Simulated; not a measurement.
# YB6: balancing the decomposition

These are results of an electronic-structure code, DFT PBE, scalar-relativistic, plane waves, PAW, not measurements. All cells share a 420 eV cutoff and Γ-centred k meshes spaced about 0.3 Å⁻¹ or finer (0.25 for metals, 2π included). No spin polarisation.

Formation energies are uncorrected and refer to the elements' standard structures at the same level.

All energies are static (0 K, no zero-point motion).

A trial structure of YB6 (reached from: random cell; relaxed: space group Pm-3m (No. 221), a = 4.097 Å) has a formation energy of -0.406 eV/atom. It holds B–B bonds in all directions (shortest 1.63 Å). At its composition the lowest mixture among the elements and 5 reference phases computed alike (others may be missing) consists of these:

| phase | source | ΔE_f (eV/atom) |
| --- | --- | --- |
| YB4 (P4/mbm) | Materials Project | -0.601 |
| YB12 (Fm-3m) | Materials Project | -0.249 |

**Question.** Write the balanced decomposition and find its energy per atom, per formula unit and per mole of formula units.

**Answer.** Balancing Y and B gives 4 YB6 → 3 YB4 + YB12. The left side holds 28 atoms, and the products take 15/28 (YB4) and 13/28 (YB12) of them. The mixture therefore lies at 15/28 × (-0.601) + 13/28 × (-0.249) = -0.438 eV/atom. The reaction energy is -0.438 − (-0.406) = -0.032 eV/atom. Times 7 atoms that is -0.224 eV per YB6, and times 96.485 it is -22 kJ per mole of YB6. Decomposition is downhill, so the trial structure is unstable against this mixture.
